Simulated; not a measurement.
## ZrHg (P4/mmm), stationary points along a deformation path

These are results of an electronic-structure code, DFT r2SCAN, scalar-relativistic, plane waves, PAW, not measurements. Cutoff 500 eV, Γ-centred 16×16×12 k-points, Gaussian smearing of 0.15 eV. Spin–orbit coupling is left out, which can shift energies with elements as heavy as these. No spin polarisation. Energies are free energies at this smearing, counted from the undisturbed cell; pressure is positive in compression.

The undisturbed cell (as given, not relaxed at this level; it stands at 3.1 GPa, and it needn't be the usual structure):

```yaml
crystal:
  lattice:
    - [3.14700, 0.00000, 0.00000]
    - [0.00000, 3.14700, 0.00000]
    - [0.00000, 0.00000, 4.17000]
  atoms:
    - { symbol: Zr, position: [0.50000, 0.50000, 0.50000] }
    - { symbol: Hg, position: [0.00000, 0.00000, 0.00000] }
```

At fixed volume and fractional coordinates, lengths along (0.000, 0.000, 1.000) are scaled against those across it; ρ is that ratio over its starting value. V = 20.649 Å³/atom. Δσ is the stress along the axis less the mean stress across it (compression positive).

| ρ | ΔE (meV/atom) | Δσ (GPa) | space group |
| --- | --- | --- | --- |
| 0.800 | 40.1 | -1.20 | P4/mmm |
| 0.850 | 39.6 | 1.74 | P4/mmm |
| 0.920 | 20.0 | 3.46 | P4/mmm |
| 0.960 | 8.0 | 2.94 | P4/mmm |
| 1.000 | 0.0 | 1.44 | P4/mmm |
| 1.050 | -1.3 | -0.96 | P4/mmm |
| 1.100 | 8.9 | -4.21 | P4/mmm |
| 1.200 | 65.7 | -10.93 | P4/mmm |

Q: How does the stress give the slope of the energy, and where is the energy stationary?

A: Along the path d ln(length) is 2/3 d ln ρ on the axis and −1/3 d ln ρ across it, so dE/d ln ρ = −(2/3) V Δσ: the energy falls with ρ where Δσ is positive. Δσ vanishes or changes sign between ρ = 0.800 and 0.850, a maximum (near 0.82 by linear interpolation); between ρ = 1.000 and 1.050, a minimum (near 1.03 by linear interpolation). Pairs of stationary points between two samples would go unseen, and could change a minimum read from distant neighbours into a maximum.

Q: Integrate that slope from ρ = 1 to 1.200 by the trapezoid rule.

A: With V/N in Å³ and 1 eV/Å³ = 160.2 GPa the slopes at ρ = 1.000, 1.050, 1.100, 1.200 are -124, 82, 362, 939 meV/atom per unit of ln ρ. The steps add (-1.0) + 10.3 + 56.6 = 65.9 meV/atom, against 65.7 from the energies; the trapezoid rule misses the curvature of the slope within each step.

Q: Is the start the lowest point of the path?

A: No: ρ = 1.050 lies 1.3 meV/atom lower, with no sampled rise above the start on the way. Volume and inner coordinates are held, so a relaxed structure there would lie lower still.

In a metal these slopes depend on the k mesh and the smearing.

Cost: 9 of the runs behind this (r2SCAN single point; inputs of 2 atoms) took 27 to 35 s of wall time each (median 32 s), on one thread of Arm Neoverse V1. Launch command: `dft run input.yaml --threads 1 --pin off --max-ram 2560MiB --backend cpu --events-out ev --progress --plain --runs-dir out`. The hosts were shared, and the program was a development build.
